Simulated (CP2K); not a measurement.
# Ga2AsP (R3m) in CP2K: settings compared, part 2 of 2

CP2K 2026.2. The steps go on from the part before.

## (3) Band structure, LDA

File ga2asp_bands.inp:

```
&GLOBAL
  PROJECT ga2asp_bands
  RUN_TYPE ENERGY_FORCE
  PRINT_LEVEL LOW
&END GLOBAL
&FORCE_EVAL
  METHOD QS
  STRESS_TENSOR ANALYTICAL
  &DFT
    BASIS_SET_FILE_NAME BASIS_MOLOPT_UZH
    POTENTIAL_FILE_NAME GTH_POTENTIALS
    &MGRID
      CUTOFF 450
      REL_CUTOFF 60
      NGRIDS 5
    &END MGRID
    &QS
      METHOD GPW
      EPS_DEFAULT 1.0E-10
    &END QS
    &KPOINTS
      SCHEME MONKHORST-PACK 8 8 8
      GAMMA_CENTERED T
      SYMMETRY T
      SYMMETRY_BACKEND SPGLIB
    &END KPOINTS
    &SCF
      SCF_GUESS ATOMIC
      EPS_SCF 1.0E-6
      MAX_SCF 100
      ADDED_MOS 14
      CHOLESKY OFF
      EPS_EIGVAL 1.0E-7
      &DIAGONALIZATION ON
        ALGORITHM STANDARD
      &END DIAGONALIZATION
      &MIXING ON
        METHOD BROYDEN_MIXING
        ALPHA 0.4
        BETA 1.5
        NBUFFER 8
      &END MIXING
      &SMEAR ON
        METHOD FERMI_DIRAC
        ELECTRONIC_TEMPERATURE 116.05
      &END SMEAR
    &END SCF
    &XC
      &XC_FUNCTIONAL
        &LDA_X
        &END LDA_X
        &LDA_C_PW
        &END LDA_C_PW
      &END XC_FUNCTIONAL
    &END XC
    &PRINT
      &KPOINTS ON
      &END KPOINTS
      &MULLIKEN ON
      &END MULLIKEN
      &MO ON
        ENERGIES T
        OCCUPATION_NUMBERS T
        &EACH
          QS_SCF 0
        &END EACH
        ADD_LAST NUMERIC
      &END MO
      &BAND_STRUCTURE
        FILE_NAME bands.bs
        ADDED_MOS 4
        &KPOINT_SET
          UNITS B_VECTOR
          NPOINTS 6
          SPECIAL_POINT GAMMA 0.00000000 0.00000000 0.00000000
          SPECIAL_POINT L 0.00000000 0.50000000 0.00000000
          SPECIAL_POINT B1 -0.37500981 0.31249509 0.18750491
        &END KPOINT_SET
        &KPOINT_SET
          UNITS B_VECTOR
          NPOINTS 6
          SPECIAL_POINT B -0.31249509 0.31249509 0.50000000
          SPECIAL_POINT Z 0.00000000 0.00000000 0.50000000
          SPECIAL_POINT GAMMA 0.00000000 0.00000000 0.00000000
          SPECIAL_POINT X -0.34375245 0.34375245 0.00000000
        &END KPOINT_SET
        &KPOINT_SET
          UNITS B_VECTOR
          NPOINTS 6
          SPECIAL_POINT Q -0.34375245 0.31249509 0.34375245
          SPECIAL_POINT F -0.50000000 0.00000000 0.50000000
          SPECIAL_POINT P1 -0.46874264 0.00000000 0.65624755
          SPECIAL_POINT Z 0.00000000 0.00000000 0.50000000
        &END KPOINT_SET
        &KPOINT_SET
          UNITS B_VECTOR
          NPOINTS 6
          SPECIAL_POINT L 0.00000000 0.50000000 0.00000000
          SPECIAL_POINT P 0.00000000 0.46874264 0.34375245
        &END KPOINT_SET
      &END BAND_STRUCTURE
    &END PRINT
  &END DFT
  &SUBSYS
    &CELL
      A 3.9302188760 0.0000000000 0.0000000000
      B 1.9651094379 3.4036693890 0.0000000000
      C -1.9651094380 -1.1345564630 6.4172648725
      PERIODIC XYZ
    &END CELL
    &COORD
      SCALED
      As  0.8750665300 0.8750665300 0.6251995900
      Ga  0.4975089600 0.4975089600 0.4925268800
      Ga  0.0024443000 0.0024443000 0.0073329000
      P   0.3749802200 0.3749802200 0.1249406600
    &END COORD
    &KIND As
      BASIS_SET TZVP-MOLOPT-PBE-GTH-q5
      POTENTIAL GTH-PADE-q5
    &END KIND
    &KIND Ga
      BASIS_SET TZVP-MOLOPT-PBE-GTH-q13
      POTENTIAL GTH-PADE-q13
    &END KIND
    &KIND P
      BASIS_SET TZVP-MOLOPT-PBE-GTH-q5
      POTENTIAL GTH-PADE-q5
    &END KIND
    &PRINT
      &ATOMIC_COORDINATES ON
      &END ATOMIC_COORDINATES
      &CELL ON
      &END CELL
      &SYMMETRY ON
      &END SYMMETRY
    &END PRINT
  &END SUBSYS
  &PRINT
    &FORCES ON
    &END FORCES
    &STRESS_TENSOR ON
    &END STRESS_TENSOR
  &END PRINT
&END FORCE_EVAL
```

Potentials or basis: GTH_POTENTIALS As GTH-PADE-q5, Ga GTH-PADE-q13, P GTH-PADE-q5; TZVP-MOLOPT-PBE-GTH basis.

On the command line:

```bash
> OMP_NUM_THREADS=1 mpirun -n 4 cp2k.psmp -i ga2asp_bands.inp -o ga2asp_bands.out
```

Hardware: 4 MPI ranks of Arm Neoverse V1, shared host.

The run converged. Its results:

| Quantity | Value |
| --- | --- |
| Free energy | -4411.1408 eV |
| Pressure | -2.3 GPa |
| Largest force | 0.019 eV/Å |
| Band gap on the k mesh | 0.77 eV, direct |
| Band gap along the path | 0.77 eV, direct |
| Mulliken charges | As +0.68; Ga -0.48, -0.05; P -0.15 e |

Forces in eV/Å, atoms in the order of the input:
```
As   0.000  0.000  0.001
Ga  -0.004 -0.002  0.019
Ga   0.004  0.002 -0.017
P    0.000  0.000 -0.002
```

Levels at the corners of the path, in eV from the valence-band top:
```csv
point,band 15,band 16,band 17,band 18,band 19,band 20,band 21,band 22
Γ,-1.31,-0.10,0.00,0.00,0.77,1.09,3.61,3.61
L,-3.43,-3.31,-2.36,-1.92,1.93,2.38,4.63,4.69
B1,-4.02,-3.78,-2.34,-2.15,2.36,2.54,5.04,5.45
B,-4.02,-3.78,-2.34,-2.15,2.36,2.54,5.04,5.45
Z,-1.05,-1.05,-0.47,-0.47,1.31,1.78,4.30,4.30
Γ,-1.31,-0.10,0.00,0.00,0.77,1.09,3.61,3.61
X,-4.17,-3.69,-2.47,-2.11,2.11,3.48,4.23,5.37
Q,-4.17,-3.69,-2.47,-2.11,2.11,3.48,4.23,5.37
F,-2.82,-2.80,-1.23,-1.19,1.03,1.37,1.59,4.57
P1,-2.90,-2.74,-1.97,-1.34,1.42,1.75,2.01,4.40
Z,-1.05,-1.05,-0.47,-0.47,1.31,1.78,4.30,4.30
L,-3.43,-3.31,-2.36,-1.92,1.93,2.38,4.63,4.69
P,-2.90,-2.74,-1.97,-1.34,1.42,1.75,2.01,4.40
```

Caveat: Mulliken charges move with the basis; the basis of atomic orbitals isn't converged, which shifts pressures, moduli and gaps.

## (4) Band structure, r2SCAN

ga2asp_bands.inp, as its differences from that of step 3:

```diff
@@ -10,7 +10,7 @@
     BASIS_SET_FILE_NAME BASIS_MOLOPT_UZH
-    POTENTIAL_FILE_NAME GTH_POTENTIALS
+    POTENTIAL_FILE_NAME POTENTIAL_UZH
     &MGRID
-      CUTOFF 450
+      CUTOFF 675
       REL_CUTOFF 60
-      NGRIDS 5
+      NGRIDS 4
     &END MGRID
@@ -44,3 +44,3 @@
         METHOD FERMI_DIRAC
-        ELECTRONIC_TEMPERATURE 116.05
+        ELECTRONIC_TEMPERATURE [K] 580.226
       &END SMEAR
@@ -49,6 +49,6 @@
       &XC_FUNCTIONAL
-        &LDA_X
-        &END LDA_X
-        &LDA_C_PW
-        &END LDA_C_PW
+        &MGGA_X_R2SCAN
+        &END MGGA_X_R2SCAN
+        &MGGA_C_R2SCAN
+        &END MGGA_C_R2SCAN
       &END XC_FUNCTIONAL
@@ -70,6 +70,6 @@
         FILE_NAME bands.bs
-        ADDED_MOS 4
+        ADDED_MOS 6
         &KPOINT_SET
           UNITS B_VECTOR
-          NPOINTS 6
+          NPOINTS 8
           SPECIAL_POINT GAMMA 0.00000000 0.00000000 0.00000000
@@ -80,3 +80,3 @@
           UNITS B_VECTOR
-          NPOINTS 6
+          NPOINTS 8
           SPECIAL_POINT B -0.31249509 0.31249509 0.50000000
@@ -88,3 +88,3 @@
           UNITS B_VECTOR
-          NPOINTS 6
+          NPOINTS 8
           SPECIAL_POINT Q -0.34375245 0.31249509 0.34375245
@@ -96,3 +96,3 @@
           UNITS B_VECTOR
-          NPOINTS 6
+          NPOINTS 8
           SPECIAL_POINT L 0.00000000 0.50000000 0.00000000
@@ -118,12 +118,12 @@
     &KIND As
-      BASIS_SET TZVP-MOLOPT-PBE-GTH-q5
-      POTENTIAL GTH-PADE-q5
+      BASIS_SET TZVP-MOLOPT-SCAN-GTH-q5
+      POTENTIAL GTH-SCAN-q5
     &END KIND
     &KIND Ga
-      BASIS_SET TZVP-MOLOPT-PBE-GTH-q13
-      POTENTIAL GTH-PADE-q13
+      BASIS_SET TZVP-MOLOPT-SCAN-GTH-q13
+      POTENTIAL GTH-SCAN-q13
     &END KIND
     &KIND P
-      BASIS_SET TZVP-MOLOPT-PBE-GTH-q5
-      POTENTIAL GTH-PADE-q5
+      BASIS_SET TZVP-MOLOPT-SCAN-GTH-q5
+      POTENTIAL GTH-SCAN-q5
     &END KIND
@@ -134,4 +134,2 @@
       &END CELL
-      &SYMMETRY ON
-      &END SYMMETRY
     &END PRINT
```

Potentials or basis: POTENTIAL_UZH As GTH-SCAN-q5, Ga GTH-SCAN-q13, P GTH-SCAN-q5; TZVP-MOLOPT-SCAN-GTH basis.

On the command line:

```bash
> OMP_NUM_THREADS=1 mpirun -n 4 cp2k.psmp -i ga2asp_bands.inp -o ga2asp_bands.out
```

The run converged. Its results:

| Property | Result |
| --- | --- |
| Free energy | -4388.2809 eV |
| Pressure | -0.6 GPa |
| Largest force | 0.518 eV/Å |
| Band gap on the k mesh | 1.34 eV, direct |
| Band gap along the path | 1.34 eV, direct |
| Mulliken charges | As +0.31; Ga -0.09, +0.27; P -0.48 e |

Forces on the atoms (eV/Å):
```
As   0.000  0.000  0.008
Ga   0.315  0.182  0.346
Ga  -0.318 -0.183 -0.365
P    0.000  0.000 -0.013
```

Stress tensor (GPa, compression positive):
```
-0.51 -0.01 -0.12
-0.01 -0.50 -0.07
-0.12 -0.07 -0.68
```

Levels at the corners of the path, in eV from the valence-band top:
| point | band 15 | band 16 | band 17 | band 18 | band 19 | band 20 | band 21 | band 22 |
| --- | --- | --- | --- | --- | --- | --- | --- | --- |
| Γ | -1.36 | -0.10 | 0.00 | 0.00 | 1.34 | 1.56 | 3.96 | 3.96 |
| L | -3.50 | -3.34 | -2.46 | -1.96 | 2.35 | 2.79 | 5.09 | 5.15 |
| B1 | -4.11 | -3.82 | -2.41 | -2.20 | 2.77 | 2.96 | 5.55 | 5.92 |
| B | -4.11 | -3.82 | -2.41 | -2.20 | 2.77 | 2.96 | 5.55 | 5.92 |
| Z | -1.11 | -1.11 | -0.48 | -0.48 | 1.77 | 2.23 | 4.71 | 4.71 |
| Γ | -1.36 | -0.10 | 0.00 | 0.00 | 1.34 | 1.56 | 3.96 | 3.96 |
| X | -4.26 | -3.74 | -2.53 | -2.17 | 2.53 | 3.89 | 4.71 | 5.88 |
| Q | -4.26 | -3.74 | -2.53 | -2.17 | 2.53 | 3.89 | 4.71 | 5.88 |
| F | -2.92 | -2.89 | -1.27 | -1.23 | 1.48 | 1.79 | 1.98 | 4.98 |
| P1 | -2.98 | -2.83 | -1.99 | -1.38 | 1.82 | 2.17 | 2.43 | 4.82 |
| Z | -1.11 | -1.11 | -0.48 | -0.48 | 1.77 | 2.23 | 4.71 | 4.71 |
| L | -3.50 | -3.34 | -2.46 | -1.96 | 2.35 | 2.79 | 5.09 | 5.15 |
| P | -2.98 | -2.83 | -1.99 | -1.38 | 1.82 | 2.17 | 2.43 | 4.82 |

Caveat: Mulliken charges move with the basis; the basis of atomic orbitals isn't converged, which shifts pressures, moduli and gaps. r2SCAN opens gaps a little over a GGA but as a rule still falls short of measured ones.

## (5) Band structure, TB-mBJ

ga2asp_bands.inp, as its differences from that of step 4:

```diff
@@ -2,3 +2,3 @@
   PROJECT ga2asp_bands
-  RUN_TYPE ENERGY_FORCE
+  RUN_TYPE ENERGY
   PRINT_LEVEL LOW
@@ -7,3 +7,2 @@
   METHOD QS
-  STRESS_TENSOR ANALYTICAL
   &DFT
@@ -44,3 +43,3 @@
         METHOD FERMI_DIRAC
-        ELECTRONIC_TEMPERATURE [K] 580.226
+        ELECTRONIC_TEMPERATURE [K] 300.557
       &END SMEAR
@@ -49,6 +48,6 @@
       &XC_FUNCTIONAL
-        &MGGA_X_R2SCAN
-        &END MGGA_X_R2SCAN
-        &MGGA_C_R2SCAN
-        &END MGGA_C_R2SCAN
+        &MGGA_X_TB09
+        &END MGGA_X_TB09
+        &LDA_C_PW
+        &END LDA_C_PW
       &END XC_FUNCTIONAL
@@ -73,3 +72,3 @@
           UNITS B_VECTOR
-          NPOINTS 8
+          NPOINTS 10
           SPECIAL_POINT GAMMA 0.00000000 0.00000000 0.00000000
@@ -80,3 +79,3 @@
           UNITS B_VECTOR
-          NPOINTS 8
+          NPOINTS 10
           SPECIAL_POINT B -0.31249509 0.31249509 0.50000000
@@ -88,3 +87,3 @@
           UNITS B_VECTOR
-          NPOINTS 8
+          NPOINTS 10
           SPECIAL_POINT Q -0.34375245 0.31249509 0.34375245
@@ -96,3 +95,3 @@
           UNITS B_VECTOR
-          NPOINTS 8
+          NPOINTS 10
           SPECIAL_POINT L 0.00000000 0.50000000 0.00000000
@@ -105,5 +104,4 @@
     &CELL
-      A 3.9302188760 0.0000000000 0.0000000000
-      B 1.9651094379 3.4036693890 0.0000000000
-      C -1.9651094380 -1.1345564630 6.4172648725
+      ABC 3.9302188760 3.9302188759 6.8066263240
+      ALPHA_BETA_GAMMA 106.7804631092 106.7804631095 60.0000000009
       PERIODIC XYZ
@@ -111,19 +109,18 @@
     &COORD
-      SCALED
-      As  0.8750665300 0.8750665300 0.6251995900
-      Ga  0.4975089600 0.4975089600 0.4925268800
-      Ga  0.0024443000 0.0024443000 0.0073329000
-      P   0.3749802200 0.3749802200 0.1249406600
+      As  3.9302188759 2.2691129260 4.0120713672
+      Ga  1.9651094380 1.1345564630 3.1606754458
+      Ga  -0.0000000000 0.0000000000 0.0470571616
+      P   1.9651094380 1.1345564630 0.8017773086
     &END COORD
     &KIND As
-      BASIS_SET TZVP-MOLOPT-SCAN-GTH-q5
-      POTENTIAL GTH-SCAN-q5
+      BASIS_SET TZVP-MOLOPT-PBE-GTH-q5
+      POTENTIAL GTH-PBE-q5
     &END KIND
     &KIND Ga
-      BASIS_SET TZVP-MOLOPT-SCAN-GTH-q13
-      POTENTIAL GTH-SCAN-q13
+      BASIS_SET TZVP-MOLOPT-PBE-GTH-q13
+      POTENTIAL GTH-PBE-q13
     &END KIND
     &KIND P
-      BASIS_SET TZVP-MOLOPT-SCAN-GTH-q5
-      POTENTIAL GTH-SCAN-q5
+      BASIS_SET TZVP-MOLOPT-PBE-GTH-q5
+      POTENTIAL GTH-PBE-q5
     &END KIND
@@ -134,2 +131,4 @@
       &END CELL
+      &SYMMETRY ON
+      &END SYMMETRY
     &END PRINT
@@ -139,4 +138,2 @@
     &END FORCES
-    &STRESS_TENSOR ON
-    &END STRESS_TENSOR
   &END PRINT
```

Potentials or basis: POTENTIAL_UZH As GTH-PBE-q5, Ga GTH-PBE-q13, P GTH-PBE-q5; TZVP-MOLOPT-PBE-GTH basis.

On the command line:

```bash
> OMP_NUM_THREADS=1 mpirun -n 4 cp2k.psmp -i ga2asp_bands.inp -o ga2asp_bands.out
```

ga2asp_bands.out:

```text

 CP2K| version string:                                       CP2K version 2026.2
 CP2K| Input file name                                          ga2asp_bands.inp

 GLOBAL| Force Environment number                                              1
 GLOBAL| Basis set file name                                    BASIS_MOLOPT_UZH
 GLOBAL| Potential file name                                       POTENTIAL_UZH
 GLOBAL| MM Potential file name                                     MM_POTENTIAL
 GLOBAL| Coordinate file name                                      __STD_INPUT__
 GLOBAL| Method name                                                        CP2K
 GLOBAL| Project name                                               ga2asp_bands
 GLOBAL| Run type                                                         ENERGY
 GLOBAL| FFT library                                                       FFTW3
 GLOBAL| Diagonalization library                                       ScaLAPACK
 GLOBAL| Cholesky decomposition library                                ScaLAPACK
[... 760 lines left out ...]

 KPOINTS| Band Structure Calculation
 KPOINTS| Number of k-point sets                                               4
 KPOINTS| Number of added MOs/bands                                            6
 KPOINTS| Number of k-points in set    1                                      21
 KPOINTS| In units of b-vector [2pi/Bohr]
 KPOINTS| Special point     1       GAMMA     0.000000     0.000000     0.000000
 KPOINTS| Special point     2           L     0.000000     0.500000     0.000000
 KPOINTS| Special point     3          B1    -0.375010     0.312495     0.187505
 KPOINTS| Number of k-points in set    2                                      31
 KPOINTS| In units of b-vector [2pi/Bohr]
 KPOINTS| Special point     1           B    -0.312495     0.312495     0.500000
 KPOINTS| Special point     2           Z     0.000000     0.000000     0.500000
 KPOINTS| Special point     3       GAMMA     0.000000     0.000000     0.000000
 KPOINTS| Special point     4           X    -0.343752     0.343752     0.000000
 KPOINTS| Number of k-points in set    3                                      31
 KPOINTS| In units of b-vector [2pi/Bohr]
 KPOINTS| Special point     1           Q    -0.343752     0.312495     0.343752
 KPOINTS| Special point     2           F    -0.500000     0.000000     0.500000
 KPOINTS| Special point     3          P1    -0.468743     0.000000     0.656248
 KPOINTS| Special point     4           Z     0.000000     0.000000     0.500000
 KPOINTS| Number of k-points in set    4                                      11
 KPOINTS| In units of b-vector [2pi/Bohr]
 KPOINTS| Special point     1           L     0.000000     0.500000     0.000000
 KPOINTS| Special point     2           P     0.000000     0.468743     0.343752

 ENERGY| Total FORCE_EVAL ( QS ) energy [hartree]           -141.134093754464089
```

Results:

```yaml
Band_gap_on_the_k_mesh: 1.14 eV, direct
Band_gap_along_the_path: 1.14 eV, direct
Mulliken_charges: As +0.04; Ga +0.20, +0.49; P -0.73 e
```

Levels at the corners of the path, in eV from the valence-band top:
```
point  band 15  band 16  band 17  band 18  band 19  band 20  band 21  band 22
    Γ    -1.42    -0.11     0.00     0.00     1.14     1.34     3.58     3.58
    L    -3.51    -3.34    -2.51    -2.01     2.16     2.57     4.81     4.85
   B1    -4.10    -3.82    -2.47    -2.23     2.56     2.74     5.23     5.61
    B    -4.10    -3.82    -2.47    -2.23     2.56     2.75     5.23     5.61
    Z    -1.15    -1.15    -0.50    -0.50     1.53     1.97     4.33     4.33
    Γ    -1.42    -0.11     0.00     0.00     1.14     1.34     3.58     3.58
    X    -4.25    -3.74    -2.58    -2.22     2.33     3.65     4.39     5.55
    Q    -4.25    -3.74    -2.58    -2.22     2.33     3.65     4.39     5.55
    F    -2.98    -2.95    -1.32    -1.28     1.28     1.65     1.81     4.64
   P1    -3.03    -2.89    -2.02    -1.43     1.66     1.96     2.24     4.51
    Z    -1.15    -1.15    -0.50    -0.50     1.53     1.97     4.33     4.33
    L    -3.51    -3.34    -2.51    -2.01     2.16     2.57     4.81     4.85
    P    -3.03    -2.89    -2.02    -1.43     1.66     1.96     2.24     4.51
```

Caveat: Mulliken charges move with the basis; this is a model potential without an energy functional, so only levels have meaning; the potentials were made for another functional, which shifts forces and pressure; the basis of atomic orbitals isn't converged, which shifts pressures, moduli and gaps.

## (6) The runs side by side

```csv
level,potentials or basis,smearing,EPS_DEFAULT,NGRIDS,points a segment of the path (NPOINTS),bands added on the path,CUTOFF of the grids,gap on the mesh (eV),pressure (GPa),largest force (eV/Å)
PBEsol,"POTENTIAL_UZH As GTH-PBE-q5, Ga GTH-PBE-q13, P GTH-PBE-q5; TZVP-MOLOPT-PBE-GTH basis",fermi-dirac 0.1 eV,1.0E-9,4,8,2,450 Ry,0.86,0.9,0.21
LDA,"GTH_POTENTIALS As GTH-PADE-q5, Ga GTH-PADE-q13, P GTH-PADE-q5; TZVP-MOLOPT-PBE-GTH basis",fermi-dirac 0.01 eV,1.0E-10,5,6,4,450 Ry,0.77,-2.3,0.02
r2SCAN,"POTENTIAL_UZH As GTH-SCAN-q5, Ga GTH-SCAN-q13, P GTH-SCAN-q5; TZVP-MOLOPT-SCAN-GTH basis",fermi-dirac 0.05 eV,1.0E-10,4,8,6,675 Ry,1.34,-0.6,0.52
TB-mBJ,"POTENTIAL_UZH As GTH-PBE-q5, Ga GTH-PBE-q13, P GTH-PBE-q5; TZVP-MOLOPT-PBE-GTH basis",fermi-dirac 0.0259 eV,1.0E-10,4,10,6,675 Ry,1.14,-,-
```

Alike in all rows: task band structure; no spin polarisation; cell as given; k mesh 8 × 8 × 8.

Caveats: the basis of atomic orbitals isn't converged, which shifts pressures, moduli and gaps; the potentials were made for another functional, which shifts forces and pressure (some runs); this is a model potential without an energy functional, so only levels have meaning (some runs).

Total energies depend on the potentials used, so only differences within one code and one set of settings carry meaning.
